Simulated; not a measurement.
LiPd, DFT, LDA, PAW with the program's default frozen-core files, scalar-relativistic, run on 1 thread of Arm Neoverse V1 on a shared host.

The cell is COD entry 1538004, as deposited and not checked against the literature; nothing was relaxed.

Command: `dft run input.yaml --threads 1 --pin off --max-ram 2048MiB --backend cpu --events-out ev --progress --plain --runs-dir out`

```yaml
crystal:
  lattice:
    - [2.986, 0.0, 0.0]
    - [0.0, 2.986, 0.0]
    - [0.0, 0.0, 2.986]
  atoms:
    - { symbol: Li, position: [0.0, 0.0, 0.0] }
    - { symbol: Pd, position: [0.5, 0.5, 0.5] }
kpoints:
  mp_grid: { grid: [12, 12, 12] }
  band_path:
    path:
      - [0.0, 0.0, 0.0]
      - [0.0, 0.5, 0.0]
      - [0.5, 0.5, 0.0]
      - [0.0, 0.0, 0.0]
      - [0.5, 0.5, 0.5]
      - [0.0, 0.5, 0.0]
      - [0.5, 0.5, 0.5]
      - [0.5, 0.5, 0.0]
    npoints: 5
scf:
  occupations: { method: fermi_dirac, width: 0.03 }
hamiltonian:
  xc: lda
  pseudopotentials: { kind: paw }
output:
  forces: true
  stress: true
  eigenvalues: true
  efg: { contact_densities: true }
  write_density: true
  write_potential: true
  elf: true
  volumetric_format: npy
```

Question: How large is the problem that the program sets up?

Answer: 84 irreducible k-points, 485 plane waves at Γ, 15 bands.

Question: Estimate the wall time and the peak memory.

Answer: 4.1 s of wall time for 6 SCF iterations, with a peak of 0.33 GiB. Times on shared machines scatter by tens of per cent.

Question: And the same cell and mesh by all-electron LAPW, asked for forces, stress, eigenvalues and the same band path, on the same hardware?

Answer: 20 s, peak memory 0.39 GiB.
